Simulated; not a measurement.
# TiNi (Pm-3m): a series of runs, part 2 of 2

The steps go on from the part before.

## (3) Single point, PBE+D3(BJ), collinear spin, antiferromagnetic start (atoms moved at random)

Contents of input.yaml:

```yaml
crystal:
  lattice: { a: 2.98806613, b: 2.98806613, c: 2.98806613, alpha: 90.0, beta: 90.0, gamma: 90.0 }
  atoms:
    - { symbol: Ni, position: [-0.005068, 0.005415, -0.002688], spin: 1.0 }
    - { symbol: Ti, position: [0.498786, 0.482464, 0.497972], spin: -1.0 }
kpoints:
  mp_grid: { grid: [9, 9, 9] }
scf:
  occupations: { method: cold, width: 0.05 }
hamiltonian:
  xc: pbe
  dispersion: d3bj
  pseudopotentials: { kind: all_electron, lapw: { basis_error: 0.002 } }
magnetization:
  spin_polarized: true
output:
  forces: true
  stress: true
  eigenvalues: true
  xc_energy_on_converged_density: [pbe, lda, pbesol]
basis:
  xc_grid: 1
```

Potentials or basis: all-electron LAPW, scalar-relativistic.

On the command line:

```
$ dft run input.yaml --threads 2 --pin off --max-ram 6144MiB --backend cpu --events-out ev --progress --plain --runs-dir out
```

The log of the run:

```text
Warning: RAYON_NUM_THREADS=2 ignored (pool sized by the plan → 2); use --threads N
LAPW: plane waves up to 8.396 Å⁻¹, error target 2.0e-3 eV per atom; small_component_spin mean_spin; Ti in spheres of 1.261 Å, 12 of its electrons in bands, Dirac shells []; Ni in spheres of 1.279 Å, 18 of its electrons in bands, Dirac shells [] (how accurate: hamiltonian.pseudopotentials.lapw.basis_error, Limitations)
Engine: dft, aarch64-unknown-linux-gnu
Pseudopotentials: kind: all_electron
Pseudopotential: Ni, LAPW, valence charge 18, lapw/all_electron/scalar/gaussian/Ni, Koelling and Harmon's equation, gaussian nucleus
Pseudopotential: Ti, LAPW, valence charge 12, lapw/all_electron/scalar/gaussian/Ti, Koelling and Harmon's equation, gaussian nucleus
Functional definition: PBE
  parameter kappa = 0.804
  parameter beta = 0.06672455060314922
  exchange = pbe_x(kappa = kappa, mu = beta*pi^2/3)
  correlation = pbe_c(beta = beta)
Crystal: 2 atoms, lattice volume = 26.679 Å³
Basis set: ecut = 268.6006944396348 eV, 251 PW (Γ), exchange–correlation at level 1
Bands: 20, of which v1, the nominal top of the filled ones, is band 15 counted from 1 (14 counted from 0)
Symmetry: 1 space group operations
Space group: P1 (ITA 1), of the structure as read, at distance tolerance 3.0e-5 Å
Magnetic group: BNS 1.1 (UNI 1), of the structure as read, at distance tolerance 3.0e-5 Å
k-points: 365 of 729 (time reversal used)
Non-local potential: Ni, projectors of the file, none
Non-local potential: Ti, projectors of the file, none
Initial density: superposition of atomic densities (chi_scale 0.1, normalization cell)
Starting moments: Σ|m| = 2 μB on 2 of 2 sites
Starting magnetic order: compensated ferrimagnet; no operation exchanges its spin sublattices
Initial wavefunctions: plane waves of lowest kinetic energy (no species holds an atomic orbital)
Functional: x = pbe(κ = 0.804, μ = 0.2195149727645171), c = pbe(β = 0.06672455060314922)
Listed functional: x = pbe(κ = 0.804, μ = 0.2195149727645171), c = pbe(β = 0.06672455060314922)
Listed functional: x = slater, c = lda
Listed functional: x = pbesol(κ = 0.804, μ = 0.12345679012345678), c = pbesol(β = 0.046)
iter 1 solved again at ethr=2.94e-3 eV; its pass at ethr=1.00e-1 eV (dr2=8.81e-1 eV) is discarded
SCF iter   1: F=—  HF=-64618.138671 eV  |F-HF|=—  |Δ(HF+E_count)|=         —  Δρ=5.34e-2 (↑1.41e-2 ↓5.34e-2)  dr2=8.80e-1  dr2_m=2.54e-1  M=0.039 μB ∫|m|=0.385 μB  β_m=0.30  ethr=2.94e-3  ⟨swp⟩=2.0  Hψ=99292  notcnv=0
Mixer restart at iter 1: flushing history
preconditioner: auto → none  [metal: Δε(μ)=0.016 eV  Ē_g=5.087 eV  σ=0.050 eV  W_gap=0.18  n_scr=6 (ndim 8)  ℏωp=26.9 eV  f_vac=0.000  D(μ)=4.68/eV (n_scr^D=80)  sad-step TF]
SCF iter   2: F=—  HF=-64618.060391 eV  |F-HF|=—  |Δ(HF+E_count)|=   7.83e-2  Δρ=3.32e-2 (↑1.66e-2 ↓3.32e-2)  dr2=1.87e-1  dr2_m=1.42e-1  M=0.024 μB ∫|m|=0.319 μB  β_m=0.54  ethr=2.93e-3  ⟨swp⟩=2.0  Hψ=45307  notcnv=0
[... 30 lines left out ...]
SCF iter  30: F=-64618.006979 eV  HF=-64618.006979 eV  |F-HF|=1.56e-7  |Δ(HF+E_count)|=   4.67e-6  S|Δr|=    0.00e0  Δρ=2.61e-5 (↑2.35e-5 ↓2.61e-5)  dr2=1.09e-8  dr2_m=1.48e-7  M=-0.352 μB ∫|m|=0.352 μB  β_m=0.81  ethr=2.37e-10  ⟨swp⟩=3.5  Hψ=50658  notcnv=0
SCF iter  31: F=-64618.006980 eV  HF=-64618.006980 eV  |F-HF|=1.32e-7  |Δ(HF+E_count)|=   1.15e-6  S|Δr|=    0.00e0  Δρ=6.18e-6 (↑6.18e-6 ↓5.51e-6)  dr2=2.45e-8  dr2_m=4.67e-9  M=-0.348 μB ∫|m|=0.348 μB  β_m=0.72  ethr=3.63e-11  ⟨swp⟩=3.5  Hψ=50760  notcnv=0
SCF iter  32: F=-64618.006980 eV  HF=-64618.006980 eV  |F-HF|=5.57e-9  |Δ(HF+E_count)|=   1.31e-8  S|Δr|=    0.00e0  Δρ=2.89e-6 (↑2.89e-6 ↓2.31e-6)  dr2=3.77e-9  dr2_m=1.13e-9  M=-0.347 μB ∫|m|=0.347 μB  β_m=0.71  ethr=3.63e-11  ⟨swp⟩=3.0  Hψ=47120  notcnv=0
SCF iter  33: F=-64618.006980 eV  HF=-64618.006980 eV  |F-HF|=2.67e-9  |Δ(HF+E_count)|=   1.12e-8  S|Δr|=    0.00e0  Δρ=1.25e-6 (↑1.14e-6 ↓1.25e-6)  dr2=4.09e-10  dr2_m=2.73e-10  M=-0.347 μB ∫|m|=0.347 μB  β_m=0.69  ethr=1.26e-11  ⟨swp⟩=3.0  Hψ=44655  notcnv=0
SCF iter  34: F=-64618.006980 eV  HF=-64618.006980 eV  |F-HF|=2.04e-10  |Δ(HF+E_count)|=   1.90e-9  S|Δr|=    0.00e0  Δρ=6.20e-7 (↑5.44e-7 ↓6.20e-7)  dr2=9.87e-11  dr2_m=6.91e-11  M=-0.347 μB ∫|m|=0.347 μB  β_m=0.76  ethr=1.36e-12  ⟨swp⟩=3.0  Hψ=46459  notcnv=0
SCF iter  35: F=-64618.006980 eV  HF=-64618.006980 eV  |F-HF|=4.80e-9  |Δ(HF+E_count)|=   1.24e-9  S|Δr|=    0.00e0  Δρ=8.04e-7 (↑8.04e-7 ↓7.93e-7)  dr2=1.13e-9  dr2_m=4.04e-12  M=-0.348 μB ∫|m|=0.348 μB  ethr=1.27e-12 (applied; sched 1.00e-12)  ⟨swp⟩=3.0  Hψ=45690  notcnv=0
SCF 1 converged in 35 iterations: F = -64618.006980 eV  dr2 = 1.13e-9
WARN: the starting moments were not kept: 1 of 2 ended reversed and 1 kept their direction, counting a site from 0.1 of the cell's largest site moment. The largest reversed, site 0 (counted from 0, in the order of the report's site_moments_mub), started with +1.0 μB and closes at -1.5e-1 μB in its sphere. The starting moments cancel, and the net magnetisation is 3.5e-1 μB in size, over 0.1 of its absolute magnetisation of 3.4e-1 μB. The SCF closed on another magnetic arrangement than the starting moments describe; that does not show which of the two is lower. To try another start: change the starting moments (crystal.atoms[].spin, magnetization.per_species, magnetization.initial_magnetization, or on a non-collinear deck that types none of these the spinor_matrix: blocks that start its atoms; where the total moment is fixed, keep their sum and leave initial_magnetization as it is; typed ones take the place of any that the run laid by itself, positive ones on a crystal's lanthanoids without a Hubbard term where scf.initial_density.shell_occupations: [] is typed); see also scf.mixing.spin_hold.
this state was not tested for a lower state beside it, because cold or Methfessel-Paxton smearing, or corrected tetrahedra, fill the levels in a way that the test cannot read (fill_not_monotonic; see scf.lower_state_search)
SCF converged after 35 iterations
Magnetization: -0.3475 μB (14.8262 up, 15.1738 down)
Absolute magnetization: 0.3475 μB (∫|ρ↑−ρ↓|)
Spin contamination: 0.0003 ħ² per cell (⟨S²⟩ above its minimum at these occupations)
Per-site moments (μB) at R_I (Å): [(-0.1517991662652456, 1.2793726502656741), (-0.15388141859893345, 1.261497570330824)]
Free energy (F): -64618.006980 eV
Harris-Foulkes:  -64618.006980 eV  (|F-HF|=4.80e-9)
Internal energy: -64618.007536 eV  (E = F + TS)
E sigma→0 (E₀):  -64618.007165 eV
Entropy (-TS):   0.000556 eV (0.278 meV/atom)
Fermi energy:    16.823060 eV
Step filling:    the computed levels leave a gap of 0.0001 eV = 0.0 smearing widths at the electron count; against every level under it full and every level over it empty, smearing changes F+E_penalty+E_count by +0.728 meV and its σ→0 estimate by +0.542 meV
--- Per-component energies (eV) ---
  E_band       = -436.575983
  E_kinetic    = 65505.915101
  E_xc         = -2879.192440
  E_electrostatic = -127243.604514  (all electrons and nuclei)
  E_disp       = -1.125683  (pairwise vdW)
  E_smearing   = 0.000556  (= −TS)
  E_closure    = 0.000000  (closes the sum)
  E_atoms      = -64602.376954  (free atoms, spherical and without spin; not in F)
  Σ components = -64618.006980   (vs F -64618.006980, Δ=0.00e0)
  Basis errors (estimates in eV, not in F): energy 5.3e-4 per atom: plane waves 3.7e-4 (2.0e-4 summed), levels above the bands 0.0e0, relativity 1.5e-8, radial functions 1.6e-4, core shells 1.3e-6; eigenvalues (radial functions only) 2.4e-6; not estimated: angular momenta, meshes, grids; target (lapw.basis_error) 2.0e-3; muffin-tin radii Ti 1.261 Å, Ni 1.279 Å
--- Forces (eV/Å), atoms counted from 1 ---
  atom   1  Ni     0.05063002    -0.29926256     0.00867318
  atom   2  Ti    -0.05062997     0.29926269    -0.00867317
  max |Σ_I F_I| component: 1.31e-7 eV/Å
--- Stress (GPa, compression-positive) ---
       -2.874516      -0.034266       0.001222
       -0.034266      -2.928418      -0.005888
        0.001222      -0.005888      -2.871788
  P = ⅓ Tr σ = -2.8916 GPa (-28.916 kbar)
--- E_xc of listed functionals on the converged density (eV per cell; not total energies) ---
  on the closing iteration's output density plus the core of the run's pseudopotentials (for a meta-GGA, its output tau too, plus the cores' where a run under it adds that), as the run's own E_xc is; on PAW an entry holds the one-centre parts besides; self-consistent for pbe alone
  E_xc = -2879.192440  pbe
  E_xc = -2763.452278  lda
  E_xc = -2818.678373  pbesol
--- Band table (eV; the first three rows and the last of 730) ---
  k-point 0 ↑: bands = ["-86.6681", "-47.0570", "-47.0569", "-47.0502", "-40.2351", "-16.3482", "-16.3480", "-16.3466", "9.0060", "12.9722", "12.9936", "14.8460", "14.8614", "14.8614", "17.3432", "17.3724", "19.4890", "19.4891", "19.5015", "25.5148"]
  k-point 1 ↑: bands = ["-86.6680", "-47.0588", "-47.0567", "-47.0501", "-40.2312", "-16.3836", "-16.3455", "-16.3440", "9.2472", "13.0698", "13.0898", "14.8288", "14.8445", "14.8934", "17.2456", "17.4021", "19.1885", "19.1907", "19.4515", "24.4224"]
  k-point 2 ↑: bands = ["-86.6678", "-47.0634", "-47.0564", "-47.0497", "-40.2213", "-16.4730", "-16.3388", "-16.3372", "9.9409", "13.3011", "13.3568", "14.7902", "14.8046", "14.9760", "16.9575", "17.4041", "18.5381", "18.5528", "19.3531", "22.5142"]
  k-point 364 ↓: bands = ["-86.8236", "-47.2231", "-47.2092", "-47.2039", "-40.3373", "-16.7685", "-16.4971", "-16.4962", "12.2802", "13.2584", "13.8764", "14.4039", "14.6894", "14.7823", "16.1122", "16.5699", "17.3322", "18.1869", "19.0017", "20.6762"]
```

Wall time 4.5 min (2 threads of Arm Neoverse V2, shared host); peak memory 1.1 GiB.

What came out:

```
Free energy            : -64618.0070 eV
Pressure               : -2.9 GPa
Largest force          : 0.304 eV/Å
Band gap on the k mesh : none (metal or under the smearing width)
Net moment             : -0.35 μB per cell
Absolute moment        : 0.35 μB per cell
Site moments           : Ni -0.15; Ti -0.15 μB
```

Forces on the atoms (eV/Å):
```
Ni   0.051 -0.299  0.009
Ti  -0.051  0.299 -0.009
```

Levels at points of the mesh, in eV from the Fermi level:
Spin up:
| k point | band 11 | band 12 | band 13 | band 14 | band 15 | band 16 | band 17 | band 18 | band 19 | band 20 |
| --- | --- | --- | --- | --- | --- | --- | --- | --- | --- | --- |
| (0.00, 0.00, 0.00) | -3.83 | -1.98 | -1.96 | -1.96 | 0.52 | 0.55 | 2.67 | 2.67 | 2.68 | 8.69 |
Spin down:
```csv
k point,band 13,band 14,band 15,band 16,band 17,band 18
"(0.00, 0.00, 0.00)",-2.05,-2.05,0.34,0.37,2.53,2.53
```

Caveat: pairwise dispersion overbinds metals, which lowers pressure and volume; the starting moments weren't kept.
